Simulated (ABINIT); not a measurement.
Crystal: NbB2.

```xyz
3
Lattice="3.0860 0.0000 0.0000 -1.5430 2.6726 0.0000 0.0000 0.0000 3.3060" Properties=species:S:1:pos:R:3 pbc="T T T"
Nb    0.0000    0.0000    0.0000
B     1.5430    0.8909    1.6530
B     0.0000    1.7817    1.6530
```

Base run:

```yaml
Program: ABINIT 10.8.3 (patched build)
Functional: r2SCAN
Potentials_or_basis: SG15 NC PBE v1.2
Cutoff: 1333 eV
k_mesh: 10 × 10 × 8
Occupations: fermi-dirac, width 0.05 eV
Spin: no spin polarisation
```

Its results: band gap on the k mesh none (metal or under the smearing width); pressure 3.7 GPa.

The run is repeated on the same cell with these changes: potentials or basis from SG15 NC PBE v1.2 to unnamed-code NC r2SCAN; cutoff from 1333 eV to 1415 eV. What comes out?

Band gap on the k mesh none (metal or under the smearing width); pressure 5.5 GPa.

Caveats: the potentials were made for another functional, which shifts forces and pressure (some runs).

Timing: of two timed runs behind this (r2SCAN single point; inputs of 3 atoms), the shorter took 69 s of wall time and the longer 3.8 min, on 4 MPI ranks of Arm Neoverse V1. Launch command: `mpirun --bind-to none -np 4 abinit run.abi > log 2>&1`. The hosts were shared, so the times are rough.
